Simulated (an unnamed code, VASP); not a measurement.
One calculation of AlAu, two programs

```
CELL_PARAMETERS angstrom
3.22394 0.00000 0.00000
0.00000 3.22394 0.00000
0.00000 0.00000 3.22394
ATOMIC_POSITIONS crystal
Al 0.91000 0.91000 0.91000
Au 0.59000 0.59000 0.59000
```

Change from the starting cell: shortest bond scaled by 0.64, PAW files.

Alike in both runs: task electric field gradients; functional r2SCAN; k mesh 9 × 9 × 9; occupations fermi-dirac, width 0.05 eV; no spin polarisation.

|  | VASP | unnamed code |
| --- | --- | --- |
| version | VASP 6.6.1 | unnamed code |
| potentials or method | VASP PAW PBE potentials, release 64 (Al, Au) | PAW with the unnamed code's default frozen-core files, scalar-relativistic |
| plane-wave cutoff (eV) | 520 | 500 |
| valence electrons in the cell | 14 | 22 |

|  | VASP | unnamed code | unnamed code less VASP |
| --- | --- | --- | --- |
| pressure (GPa) | 60.1 | 61.7 | +1.64 |
| largest component of the traceless stress (GPa) | 57.09 | 58.44 | +1.349 |
| rms of the force components (eV/Å) | 11.210 | 11.510 | +0.2999 |
| Vzz of the field gradient on the site that differs most (V/Å²) | 61.3 | 399.1 | +337.85 |

Atom by atom the forces differ by 0.300 eV/Å (rms over components). One of these differences is far larger than is usual between the two programs; its cause wasn't traced. The functional is the same, so the differences come from potentials, cutoffs and numerics. The two sets of potentials don't hold the same shells in valence. The unnamed code warned: «gradients_without_spin_orbit».

Caveats: the cell as given lies far from equilibrium; so large a pressure means that the cell lies far from this level's equilibrium, or that cutoff or potentials fall short (VASP); the potentials were made for another functional, which shifts forces and pressure (VASP). Spin-orbit coupling is left out, which matters for the levels of Au.

Time and hardware:

|  | VASP | unnamed code |
| --- | --- | --- |
| wall time | not given | 11 s |
| run on | 1 core | 1 thread |
| processor | Intel Xeon 6975P-C (Granite Rapids) | Arm Neoverse V2 |
| launch command | `mpirun -np 1 vasp_std > vasp.out` | `dft run input.yaml --threads 1 --pin off --max-ram 2048MiB --backend cpu --events-out ev --progress --plain --runs-dir out` |

Each time is that of a single run on a host shared with other jobs, which can slow it. A run may also have computed things that aren't shown. The unnamed code was a development build. These times show the scale of the cost.
